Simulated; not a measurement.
A plane-wave DFT run (scalar-relativistic PAW potentials unless the input names others): input and command.

```yaml
crystal:
  lattice:
    - [3.3055208609, 0.0, 0.0]
    - [0.0, 3.3055208609, 0.0]
    - [0.0, 0.0, 3.3055208609]
  atoms:
    - { symbol: Mg, position: [0.5, 0.5, 0.5] }
    - { symbol: Au, position: [0.0, 0.0, 0.0] }
basis:
  ecutwfc: 420
kpoints:
  mp_grid: { grid: [1, 1, 1] }
hamiltonian:
  xc: pbe
scf:
  occupations: { method: gaussian, width: 0.1 }
  max_iter: 75
output:
  forces: true
  eigenvalues: true
  stress: true
```

```bash
dft run input.yaml --threads 1 --pin off --max-ram 2560MiB --backend cpu --events-out ev --progress --plain --runs-dir out
```

Abridged log:
```
Pseudopotentials: kind: paw
Pseudopotential: Mg, paw, valence charge 10, recommended cutoff 420 eV (normal)
Pseudopotential: Au, paw, valence charge 19, recommended cutoff 420 eV (normal)
Functional definition: PBE
Crystal: 2 atoms, lattice volume = 36.118 Å³
Basis set: ecut = 420 eV, 739 PW (Γ), exchange–correlation on 48×48×48 points (8 copies of the dense FFT grid, shifted against one another)
Bands: 19, of which v1, the nominal top of the filled ones, is band 15 counted from 1 (14 counted from 0)
Symmetry: 48 space group operations
Space group: Pm-3m (ITA 221), of the structure as read, at distance tolerance 3.3e-5 Å
k-points: 1
Initial density: superposition of atomic densities (neutral atoms: chi_scale 0, normalization atom), corrected by the library's trained network
Initial wavefunctions: pseudopotential atomic-orbital guess
Functional: x = pbe(κ = 0.804, μ = 0.21951497), c = pbe(β = 0.06672455)
SCF iter   1: F=—  HF=-15074.692519 eV  |F-HF|=—  |Δ(HF+E_count)|=         —  Δρ=3.91e-2  dr2=2.71e-1  ethr=1.77e-3  ⟨swp⟩=5.0  Hψ=79  notcnv=0
SCF iter   2: F=—  HF=-15074.624982 eV  |F-HF|=—  |Δ(HF+E_count)|=   6.75e-2  Δρ=2.13e-2  dr2=4.53e-2  ethr=9.33e-4  ⟨swp⟩=2.0  Hψ=37  notcnv=0
SCF iter   3: F=—  HF=-15074.616180 eV  |F-HF|=—  |Δ(HF+E_count)|=   8.80e-3  Δρ=9.52e-3  dr2=7.82e-3  ethr=1.56e-4  ⟨swp⟩=2.0  Hψ=29  notcnv=0
SCF iter   4: F=—  HF=-15074.615503 eV  |F-HF|=—  |Δ(HF+E_count)|=   6.77e-4  Δρ=3.07e-3  dr2=8.77e-4  ethr=2.70e-5  ⟨swp⟩=1.0  Hψ=27  notcnv=0
SCF iter   5: F=—  HF=-15074.615446 eV  |F-HF|=—  |Δ(HF+E_count)|=   5.68e-5  Δρ=4.68e-4  dr2=2.13e-5  ethr=3.02e-6  ⟨swp⟩=2.0  Hψ=36  notcnv=0
SCF iter   6: F=—  HF=-15074.615427 eV  |F-HF|=—  |Δ(HF+E_count)|=   1.91e-5  Δρ=4.60e-5  dr2=2.23e-7  ethr=7.35e-8  ⟨swp⟩=3.0  Hψ=28  notcnv=0
SCF iter   7: F=-15074.615427 eV  HF=-15074.615427 eV  |F-HF|=6.71e-10  |Δ(HF+E_count)|=   5.10e-9  Δρ=3.95e-6  dr2=1.58e-9  ethr=3.45e-10  ⟨swp⟩=4.0  Hψ=63  notcnv=0
SCF 1 converged in 7 iterations: F = -15074.615427 eV  dr2 = 1.58e-9
SCF converged after 7 iterations
Free energy (F): -15074.615427 eV
Harris-Foulkes:  -15074.615427 eV  (|F-HF|=6.71e-10)
Internal energy: -15074.509425 eV  (E = F + TS)
E sigma→0 (E₀):  -15074.562426 eV
Entropy (-TS):   -0.106003 eV (-53.001 meV/atom)
Fermi energy:    18.881248 eV
--- Forces (eV/Å), atoms counted from 1 ---
  atom   1  Mg     0.00000000     0.00000000     0.00000000
  atom   2  Au     0.00000000     0.00000000     0.00000000
--- Stress (GPa, compression-positive) ---
       -2.050180       0.000000       0.000000
        0.000000      -2.050180       0.000000
        0.000000       0.000000      -2.050180
  P = ⅓ Tr σ = -2.0502 GPa (-20.502 kbar)
```

Q: Find the fault.

A: The fault is one k-point for a small cell (kpoints.mp_grid.grid: [14, 14, 14] → [1, 1, 1], the first being the value of the sound run). Setting it back cures it. The run converged all the same, with an energy at zero smearing 106 meV/atom below the reference's, pressure -2.05 GPa, largest force 0.000 eV/Å, no gap on the mesh, so convergence alone doesn't show that an input is right. A reference run from the same start on usual settings converged with pressure 0.01 GPa, largest force 0.000 eV/Å, no gap on the mesh.

Of two timed runs behind this (inputs of 2 atoms), the shorter took 0.32 s of wall time and the longer 13 s, on one thread (processor not recorded). For example: PBE single point, 13 s. The program was a development build.
